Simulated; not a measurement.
HgSe, DFT, PBE, all-electron PAW with datasets made for the crystal, scalar-relativistic, run on 1 thread of Arm Neoverse V1 on a shared host.

The cell is COD entry 1538962, as deposited and not checked against the literature; nothing was relaxed. The listed cell was then made from it by scaling, straining or moving an atom.

Command: `dft run input.yaml --threads 1 --pin off --max-ram 2048MiB --backend cpu --events-out ev --progress --plain --runs-dir out`

```yaml
crystal:
  lattice:
    - [-0.03036, 3.036, 3.036]
    - [3.036, -0.03036, 3.036]
    - [3.00564, 3.00564, 0.0]
  atoms:
    - { symbol: Hg, position: [0.0, 0.0, 0.0] }
    - { symbol: Se, position: [0.75, 0.75, 0.75] }
kpoints:
  mp_grid: { grid: [9, 9, 9] }
scf:
  occupations: { method: fermi_dirac, width: 0.02 }
hamiltonian:
  xc: pbe
  pseudopotentials: { kind: all_electron, datasets: crystal }
output:
  forces: true
  stress: true
  eigenvalues: true
  efg: { contact_densities: true }
```

**Question.** How large is the problem that the program sets up?

**Answer.** 125 irreducible k-points, 487 plane waves at Γ, 13 bands.

**Question.** Estimate the wall time.

**Answer.** 25 s of wall time for 10 SCF iterations. Times on shared machines scatter by tens of per cent.

**Question.** And the same cell and mesh by LAPW (all electrons), asked for forces, stress, eigenvalues, on the same hardware?

**Answer.** 2.6 min.

**Question.** And the same cell and mesh by frozen-core PAW, asked for forces, stress, eigenvalues, efg, on the same hardware?

**Answer.** 14 s.
